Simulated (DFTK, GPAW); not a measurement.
This is a calculation of ZrS2 for DFTK 0.8.2. Atoms were shifted at random by some hundredths of an Å from the given cell, which wasn't relaxed again for these runs. The cell is a database's computed one, not the measured one.

The input run.jl:

```julia
using DFTK
using PseudoPotentialData
using Unitful, UnitfulAtomic
using LinearAlgebra, Printf
include("save.jl")
disable_threading()

# lattice vectors are the columns
lattice = austrip(1u"Å") * [  3.6913825498  -1.8456912749            0.0;
                      0.0   3.1968310632            0.0;
                      0.0            0.0     6.04107701]
symbols   = [:Zr, :S, :S]
positions = [[0.002334, 0.001469, 0.000653],
             [0.327143, 0.668184, 0.243608],
             [0.672273, 0.346626, 0.755041]]
pseudopotentials = PseudoFamily("dojo.nc.sr.pbesol.v0_4_1.standard.upf")
elements = Dict(s => ElementPsp(s, pseudopotentials) for s in unique(symbols))
atoms    = [elements[s] for s in symbols]

build_model(lattice, positions; symmetries=true) =
    model_DFT(lattice, atoms, positions;
              functionals=PBEsol(),
              temperature=austrip(0.05u"eV"),
              smearing=Smearing.FermiDirac(),
              symmetries)
Ecut  = 33.0  # hartree
kgrid = [8, 8, 5]
tol   = 1e-6
to_GPa = ustrip(uconvert(u"GPa", 1u"hartree/bohr^3"))

model = build_model(lattice, positions)
basis = PlaneWaveBasis(model; Ecut, kgrid)
display(basis)
scfres = self_consistent_field(basis;
                               tol,
                               nbandsalg=AdaptiveBands(model; n_bands_converge=17))
display(scfres.energies)
@printf "Fermi level: %.6f eV\n" ustrip(auconvert(u"eV", something(scfres.εF, NaN)))
forces = compute_forces_cart(scfres)
println("Forces (eV/Å)")
for (s, f) in zip(symbols, forces)
    @printf "%-3s %12.6f %12.6f %12.6f\n" s ustrip.(auconvert.(u"eV/Å", f))...
end
stress = compute_stresses_cart(scfres)
println("Stress (GPa)")
display(round.(stress * to_GPa; digits=4))
println("Levels at the first k-point (eV): ", round.(ustrip.(auconvert.(u"eV", scfres.eigenvalues[1][1:scfres.n_bands_converge])); digits=4))
save_scf!(scfres; forces, stress)
```

Potentials or basis: dojo.nc.sr.pbesol.v0_4_1.standard.upf (PBEsol).

Command:

```sh
$ julia --threads=1 run.jl  # save.jl only writes the numbers to a file and isn't shown; printed stress counts tension as positive
```

Problem. Set up the same calculation for GPAW 26.7.0 (ASE script). Potentials or basis there: PAW data sets generated for this functional, cutoff 600 eV.

Solution. As run (cutoffs and basis follow the program's own potentials, and thresholds, step limits or extra output files can differ):

File run.py:

```python
from ase import Atoms
from ase.dft.bandgap import bandgap
from ase.io import write
from ase.units import GPa
from gpaw import GPAW, PW, setup_paths

setup_paths.insert(0, '.')

atoms = Atoms(['Zr', 'S', 'S'],
              cell=[[3.6913825498, 0.0, 0.0],
                    [-1.8456912749, 3.1968310632, 0.0],
                    [0.0, 0.0, 6.04107701]],
              scaled_positions=[[0.002334, 0.001469, 0.000653],
                                [0.327143, 0.668184, 0.243608],
                                [0.672273, 0.346626, 0.755041]],
              pbc=True)

calc = GPAW(mode=PW(600),
            xc='PBEsol',
            kpts={'size': (8, 8, 5), 'gamma': True},
            occupations={'name': 'fermi-dirac', 'width': 0.05},
            nbands=24,
            convergence={'density': 1e-05, 'energy': 1e-05},
            maxiter=150,
            txt='gpaw.txt')
atoms.calc = calc
energy = atoms.get_potential_energy()
forces = atoms.get_forces()
stress = atoms.get_stress()
calc.write('gs.gpw')
write('result.traj', atoms)
print(f'Energy: {energy:.6f} eV')
print('Forces (eV/A):')
print(forces.round(4))
print('Stress (GPa):', (stress / GPa).round(3))
print('Fermi level:', round(calc.get_fermi_level(), 4), 'eV')
print(f'Gap: {bandgap(calc)[0]:.4f} eV, direct: {bandgap(calc, direct=True)[0]:.4f} eV')
```

Potentials or basis: PAW data sets generated in the run's folder for this functional, pw.

Command:

```bash
$ gpaw-setup -f PBEsol S Zr
$ OMP_NUM_THREADS=1 python run.py
```

Both were run:

|  | DFTK | GPAW |
| --- | --- | --- |
| Pressure | -4.3 GPa | -4.6 GPa |
| Largest force | 0.604 eV/Å | 0.631 eV/Å |

Pressure is positive in compression.

Wall-clock times with 3 atoms in the input: PBEsol single point in GPAW, 3.2 min on one thread of Intel Xeon Platinum 8259CL (Skylake/Cascade Lake). Time covers all that its run computed. The hosts were shared with other jobs, which can slow a run.
